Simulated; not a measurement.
# SrC2 (I4/mmm): a series of runs

One crystal, SrC2, is run at these levels: PBEsol; tasks: single point.

Program: an electronic-structure code. These are calculated values, not measurements. Logs are shortened: lines on timing, memory, paths and dates and some standing lists are left out, and cuts for length are marked.

## 1. Starting point

It takes space group I4/mmm (No. 139, tetragonal). The conventional cell has a = 4.114 Å, b = 4.114 Å, c = 6.766 Å, α = 90.00°, β = 90.00°, γ = 90.00°. Sr (site symmetry 4/mmm) has 10 C at 2.79 to 2.97 Å as nearest neighbours. C (site symmetry 4mm) is surrounded by 1 C at 1.19 Å.

## 2. Single point, PBEsol, 17.94 Å³/atom (volume scaled by 0.94)

input.yaml

```yaml
crystal:
  lattice:
    - [-2.0151555635, 2.0151555635, 3.3139398058]
    - [2.0151555635, -2.0151555635, 3.3139398058]
    - [2.0151555635, 2.0151555635, -3.3139398058]
  atoms:
    - { symbol: Sr, position: [0.0, 0.0, 0.0] }
    - { symbol: C, position: [0.588, 0.588, 0.0] }
    - { symbol: C, position: [0.412, 0.412, 0.0] }
kpoints:
  mp_grid: { grid: [9, 9, 9] }
scf:
  occupations: { method: fermi_dirac, width: 0.05 }
hamiltonian:
  xc: pbesol
  pseudopotentials: { kind: all_electron, lapw: { basis_error: 0.001 } }
output:
  forces: true
  stress: true
  eigenvalues: true
```

Potentials or basis: all-electron LAPW, scalar-relativistic.

Started as:

```
$ dft run input.yaml --threads 2 --pin off --max-ram 8192MiB --backend cpu --events-out ev --progress --plain --runs-dir out
```

Output:

```text
Warning: RAYON_NUM_THREADS=2 ignored (pool sized by the plan → 2); use --threads N
LAPW: plane waves up to 14.375 Å⁻¹, error target 1.0e-3 eV per atom; small_component_spin mean_spin; C in spheres of 0.583 Å, 6 of its electrons in bands, Dirac shells []; Sr in spheres of 0.821 Å, 28 of its electrons in bands, Dirac shells [] (how accurate: hamiltonian.pseudopotentials.lapw.basis_error, Limitations)
Engine: dft, x86_64-unknown-linux-gnu
Pseudopotentials: kind: all_electron
Pseudopotential: Sr, LAPW, valence charge 28, lapw/all_electron/scalar/gaussian/Sr, Koelling and Harmon's equation, gaussian nucleus
Pseudopotential: C, LAPW, valence charge 6, lapw/all_electron/scalar/gaussian/C, Koelling and Harmon's equation, gaussian nucleus
Functional definition: PBEsol
  exchange = pbesol_x
  correlation = pbesol_c
Crystal: 3 atoms, lattice volume = 53.830 Å³
Basis set: ecut = 787.2451492767344 eV, 2663 PW (Γ), exchange–correlation at level 2
Bands: 24, of which v1, the nominal top of the filled ones, is band 20 counted from 1 (19 counted from 0)
Symmetry: 16 space group operations
Space group: I4/mmm (ITA 139), of the structure as read, at distance tolerance 3.8e-5 Å
k-points: 75 of 729
Non-local potential: Sr, projectors of the file, none
Non-local potential: C, projectors of the file, none
Initial density: superposition of atomic densities (chi_scale 0.1, normalization cell, long waves kept (reshape's long-wave potential 0.00 eV rms))
Initial wavefunctions: plane waves of lowest kinetic energy (no species holds an atomic orbital)
Functional: x = pbesol(κ = 0.804, μ = 0.12345679012345678), c = pbesol(β = 0.046)
iter 1 solved again at ethr=2.71e-2 eV; its pass at ethr=1.00e-1 eV (dr2=1.09e1 eV) is discarded
SCF iter   1: F=—  HF=-88535.806273 eV  |F-HF|=—  |Δ(HF+E_count)|=         —  Δρ=1.26e-1  dr2=1.10e1  ethr=2.71e-2  ⟨swp⟩=2.1  Hψ=11601  notcnv=0
preconditioner: auto → none  [insulator: Δε(μ)=4.074 eV  Ē_g=14.947 eV  σ=0.050 eV  W_gap=1.00  n_scr=14 (ndim 8)  ℏωp=20.2 eV  f_vac=0.000  D(μ)=0.00/eV (n_scr^D=0)  ε∞_Penn≈2.8]
iter 2 solved again at ethr=1.43e-3 eV; its pass at ethr=2.71e-2 eV (dr2=5.71e-1 eV) is discarded
SCF iter   2: F=—  HF=-88531.846602 eV  |F-HF|=—  |Δ(HF+E_count)|=    3.96e0  Δρ=3.68e-2  dr2=5.69e-1  ethr=1.43e-3  ⟨swp⟩=2.3  Hψ=9566  notcnv=0  defer=2
SCF iter   3: F=—  HF=-88531.681842 eV  |F-HF|=—  |Δ(HF+E_count)|=         —  Δρ=1.63e-2  dr2=6.52e-2  ethr=1.42e-3  ⟨swp⟩=3.2  Hψ=5479  notcnv=0  defer=1
the basis was enlarged: its passes take 73.6 KiB over the memory plan, 2 of 2 planned eigensolver slots
SCF iter   4: F=—  HF=-88531.672043 eV  |F-HF|=—  |Δ(HF+E_count)|=   9.80e-3  Δρ=2.75e-3  dr2=2.99e-3  ethr=1.63e-4  ⟨swp⟩=3.0  Hψ=5269  notcnv=0
SCF iter   5: F=—  HF=-88531.671533 eV  |F-HF|=—  |Δ(HF+E_count)|=   5.10e-4  Δρ=3.73e-4  dr2=6.01e-5  ethr=7.48e-6  ⟨swp⟩=3.0  Hψ=4746  notcnv=0
SCF iter   6: F=—  HF=-88531.671562 eV  |F-HF|=—  |Δ(HF+E_count)|=   2.93e-5  Δρ=8.67e-5  dr2=6.17e-6  ethr=1.50e-7  ⟨swp⟩=3.0  Hψ=4950  notcnv=0
SCF iter   7: F=—  HF=-88531.671563 eV  |F-HF|=—  |Δ(HF+E_count)|=   1.05e-6  Δρ=1.70e-5  dr2=2.63e-7  ethr=1.54e-8  ⟨swp⟩=3.0  Hψ=4950  notcnv=0
SCF iter   8: F=-88531.671564 eV  HF=-88531.671564 eV  |F-HF|=4.51e-10  |Δ(HF+E_count)|=   5.98e-8  Δρ=1.27e-6  dr2=1.03e-9  ethr=6.58e-10  ⟨swp⟩=3.0  Hψ=4950  notcnv=0
SCF 1 converged in 8 iterations: F = -88531.671564 eV  dr2 = 1.03e-9
SCF converged after 8 iterations
Free energy (F): -88531.671564 eV
Harris-Foulkes:  -88531.671564 eV  (|F-HF|=4.51e-10)
Internal energy: -88531.671564 eV  (E = F + TS)
E sigma→0 (E₀):  -88531.671564 eV
Fermi energy:    6.999279 eV
--- Per-component energies (eV) ---
  E_band       = -4329.287008
  E_kinetic    = 91092.718131
  E_xc         = -3095.984210
  E_electrostatic = -176528.405484  (all electrons and nuclei)
  E_smearing   = -0.000000  (= −TS)
  E_closure    = 0.000000  (closes the sum)
  E_atoms      = -88511.235466  (free atoms, spherical and without spin; not in F)
  Σ components = -88531.671564   (vs F -88531.671564, Δ=0.00e0)
  Basis errors (estimates in eV, not in F): energy 6.2e-4 per atom: plane waves 5.9e-4 (3.7e-4 summed), levels above the bands 1.5e-54, relativity 1.1e-7, radial functions 3.5e-5, core shells 9.3e-10; eigenvalues (radial functions only) 1.6e-6; not estimated: angular momenta, meshes, grids; target (lapw.basis_error) 1.0e-3; muffin-tin radii C 0.583 Å, Sr 0.821 Å
--- Forces (eV/Å), atoms counted from 1 ---
  atom   1  Sr     0.00000000     0.00000000     0.00000000
  atom   2  C      0.00000000     0.00000000     9.29562460
  atom   3  C      0.00000000     0.00000000    -9.29562460
  max |Σ_I F_I| component: 1.73e-17 eV/Å
--- Stress (GPa, compression-positive) ---
        0.320872       0.000000      -0.000000
        0.000000       0.320872      -0.000000
       -0.000000      -0.000000      33.537915
  P = ⅓ Tr σ = 11.3932 GPa (113.932 kbar)
--- Band table (eV; the first three rows and the last of 75) ---
  k-point 0: bands = ["-318.9288", "-254.7368", "-254.6525", "-241.5361", "-241.5361", "-241.5173", "-113.7406", "-113.7374", "-113.7271", "-113.7271", "-113.7177", "-26.7974", "-8.8135", "-8.8135", "-8.6910", "-6.7499", "3.8014", "4.2185", "4.8943", "4.8943", "9.8592", "9.8592", "10.6921", "11.6853"]
  k-point 1: bands = ["-318.9288", "-254.7369", "-254.6525", "-241.5361", "-241.5361", "-241.5173", "-113.7406", "-113.7374", "-113.7271", "-113.7271", "-113.7177", "-26.7934", "-8.9224", "-8.8352", "-8.7006", "-6.5992", "3.6848", "4.1124", "4.7630", "4.8254", "9.4955", "10.3682", "11.1475", "12.0780"]
  k-point 2: bands = ["-318.9288", "-254.7368", "-254.6525", "-241.5361", "-241.5361", "-241.5173", "-113.7406", "-113.7374", "-113.7271", "-113.7271", "-113.7177", "-26.7832", "-9.0879", "-8.8901", "-8.7252", "-6.3949", "3.4387", "3.9199", "4.7030", "4.8111", "8.7797", "11.7013", "12.3423", "12.6711"]
  k-point 74: bands = ["-318.9288", "-254.7369", "-254.6525", "-241.5361", "-241.5361", "-241.5173", "-113.7406", "-113.7374", "-113.7271", "-113.7271", "-113.7177", "-26.7786", "-8.9574", "-8.9438", "-8.8717", "-6.5479", "2.8294", "4.3830", "4.4995", "6.0183", "9.6067", "12.7295", "13.6090", "13.8379"]
```

It took 57 s on 2 threads of Intel Xeon Platinum 8175M at 2.50GHz (Skylake/Cascade Lake), shared host; peak memory 1 GiB.

What came out:

```
Free energy            : -88531.6716 eV
Pressure               : 11.4 GPa
Largest force          : 9.296 eV/Å
Band gap on the k mesh : 1.75 eV, indirect (least direct gap 2.57 eV)
```

Caveat: an odd mesh through Γ misses points on the zone boundary, where band edges often lie; forces of over 1 eV/Å show positions far from the minimum, so gaps and moduli don't describe the material at rest.

## 3. Single point, PBEsol, 18.32 Å³/atom (volume scaled by 0.96)

input.yaml: that of step 2 with these lines changed.

```diff
@@ -2,5 +2,5 @@
   lattice:
-    - [-2.0151555635, 2.0151555635, 3.3139398058]
-    - [2.0151555635, -2.0151555635, 3.3139398058]
-    - [2.0151555635, 2.0151555635, -3.3139398058]
+    - [-2.0293472675, 2.0293472675, 3.337278179]
+    - [2.0293472675, -2.0293472675, 3.337278179]
+    - [2.0293472675, 2.0293472675, -3.337278179]
   atoms:
```

Potentials or basis: all-electron LAPW, scalar-relativistic.

Started as:

```
$ dft run input.yaml --threads 2 --pin off --max-ram 8192MiB --backend cpu --events-out ev --progress --plain --runs-dir out
```

It took 54 s on 2 threads of Intel Xeon Platinum 8175M at 2.50GHz (Skylake/Cascade Lake), shared host; peak memory 1 GiB.

It converged, with:

* Free energy: -88531.7445 eV
* Pressure: 9.1 GPa
* Largest force: 8.343 eV/Å
* Band gap on the k mesh: 1.79 eV, indirect (least direct gap 2.59 eV)

Caveat: an odd mesh through Γ misses points on the zone boundary, where band edges often lie; forces of over 1 eV/Å show positions far from the minimum, so gaps and moduli don't describe the material at rest.

## 4. Single point, PBEsol, 18.71 Å³/atom (volume scaled by 0.98)

input.yaml: that of step 3 with these lines changed.

```diff
@@ -2,5 +2,5 @@
   lattice:
-    - [-2.0293472675, 2.0293472675, 3.337278179]
-    - [2.0293472675, -2.0293472675, 3.337278179]
-    - [2.0293472675, 2.0293472675, -3.337278179]
+    - [-2.0433432082, 2.0433432082, 3.3602946179]
+    - [2.0433432082, -2.0433432082, 3.3602946179]
+    - [2.0433432082, 2.0433432082, -3.3602946179]
   atoms:
```

Started as:

```
$ dft run input.yaml --threads 2 --pin off --max-ram 8192MiB --backend cpu --events-out ev --progress --plain --runs-dir out
```

It took 55 s on 2 threads of Intel Xeon Platinum 8175M at 2.50GHz (Skylake/Cascade Lake), shared host; peak memory 1 GiB.

It converged, with:

```yaml
Free_energy: -88531.8015 eV
Pressure: 6.9 GPa
Largest_force: 7.443 eV/Å
Band_gap_on_the_k_mesh: 1.82 eV, indirect (least direct gap 2.61 eV)
```

Caveat: an odd mesh through Γ misses points on the zone boundary, where band edges often lie; forces of over 1 eV/Å show positions far from the minimum, so gaps and moduli don't describe the material at rest.

## 5. Single point, PBEsol, 19.09 Å³/atom

input.yaml: that of step 4 with these lines changed.

```diff
@@ -2,5 +2,5 @@
   lattice:
-    - [-2.0433432082, 2.0433432082, 3.3602946179]
-    - [2.0433432082, -2.0433432082, 3.3602946179]
-    - [2.0433432082, 2.0433432082, -3.3602946179]
+    - [-2.05715, 2.05715, 3.383]
+    - [2.05715, -2.05715, 3.383]
+    - [2.05715, 2.05715, -3.383]
   atoms:
```

Started as:

```
$ dft run input.yaml --threads 2 --pin off --max-ram 8192MiB --backend cpu --events-out ev --progress --plain --runs-dir out
```

It took 56 s on 2 threads of Intel Xeon Platinum 8175M at 2.50GHz (Skylake/Cascade Lake), shared host; peak memory 1 GiB.

The run converged. Its results:

```yaml
Free_energy: -88531.8440 eV
Pressure: 5.0 GPa
Largest_force: 6.593 eV/Å
Band_gap_on_the_k_mesh: 1.85 eV, indirect (least direct gap 2.62 eV)
```

Caveat: an odd mesh through Γ misses points on the zone boundary, where band edges often lie; forces of over 1 eV/Å show positions far from the minimum, so gaps and moduli don't describe the material at rest.

## 6. Single point, PBEsol, 19.47 Å³/atom (volume scaled by 1.02)

input.yaml: that of step 5 with these lines changed.

```diff
@@ -2,5 +2,5 @@
   lattice:
-    - [-2.05715, 2.05715, 3.383]
-    - [2.05715, -2.05715, 3.383]
-    - [2.05715, 2.05715, -3.383]
+    - [-2.070773907, 2.070773907, 3.4054046264]
+    - [2.070773907, -2.070773907, 3.4054046264]
+    - [2.070773907, 2.070773907, -3.4054046264]
   atoms:
```

Potentials or basis: all-electron LAPW, scalar-relativistic.

Started as:

```
$ dft run input.yaml --threads 2 --pin off --max-ram 8192MiB --backend cpu --events-out ev --progress --plain --runs-dir out
```

Wall time 62 s (2 threads of Intel Xeon Platinum 8175M at 2.50GHz (Skylake/Cascade Lake), shared host); peak memory 1 GiB.

Results (log left out):

```
Free energy            : -88531.8732 eV
Pressure               : 3.2 GPa
Largest force          : 5.791 eV/Å
Band gap on the k mesh : 1.88 eV, indirect (least direct gap 2.63 eV)
```

Caveat: an odd mesh through Γ misses points on the zone boundary, where band edges often lie; forces of over 1 eV/Å show positions far from the minimum, so gaps and moduli don't describe the material at rest.

## 7. Single point, PBEsol, 19.85 Å³/atom (volume scaled by 1.04)

input.yaml: that of step 6 with these lines changed.

```diff
@@ -2,5 +2,5 @@
   lattice:
-    - [-2.070773907, 2.070773907, 3.4054046264]
-    - [2.070773907, -2.070773907, 3.4054046264]
-    - [2.070773907, 2.070773907, -3.4054046264]
+    - [-2.0842208676, 2.0842208676, 3.4275182631]
+    - [2.0842208676, -2.0842208676, 3.4275182631]
+    - [2.0842208676, 2.0842208676, -3.4275182631]
   atoms:
```

Started as:

```
$ dft run input.yaml --threads 2 --pin off --max-ram 8192MiB --backend cpu --events-out ev --progress --plain --runs-dir out
```

Wall time 57 s (2 threads of Intel Xeon Platinum 8175M at 2.50GHz (Skylake/Cascade Lake), shared host); peak memory 1 GiB.

It converged, with:

```
Free energy            : -88531.8904 eV
Pressure               : 1.6 GPa
Largest force          : 5.031 eV/Å
Band gap on the k mesh : 1.91 eV, indirect (least direct gap 2.65 eV)
```

Caveat: an odd mesh through Γ misses points on the zone boundary, where band edges often lie; forces of over 1 eV/Å show positions far from the minimum, so gaps and moduli don't describe the material at rest.

## 8. Single point, PBEsol, 20.23 Å³/atom (volume scaled by 1.06)

input.yaml: that of step 7 with these lines changed.

```diff
@@ -2,5 +2,5 @@
   lattice:
-    - [-2.0842208676, 2.0842208676, 3.4275182631]
-    - [2.0842208676, -2.0842208676, 3.4275182631]
-    - [2.0842208676, 2.0842208676, -3.4275182631]
+    - [-2.0974965176, 2.0974965176, 3.4493501783]
+    - [2.0974965176, -2.0974965176, 3.4493501783]
+    - [2.0974965176, 2.0974965176, -3.4493501783]
   atoms:
```

Started as:

```
$ dft run input.yaml --threads 2 --pin off --max-ram 8192MiB --backend cpu --events-out ev --progress --plain --runs-dir out
```

It took 56 s on 2 threads of Intel Xeon Platinum 8175M at 2.50GHz (Skylake/Cascade Lake), shared host; peak memory 1 GiB.

It converged, with:

| Item | Value |
| --- | --- |
| Free energy | -88531.8966 eV |
| Pressure | 0.1 GPa |
| Largest force | 4.313 eV/Å |
| Band gap on the k mesh | 1.93 eV, indirect (least direct gap 2.66 eV) |

Caveat: an odd mesh through Γ misses points on the zone boundary, where band edges often lie; forces of over 1 eV/Å show positions far from the minimum, so gaps and moduli don't describe the material at rest.
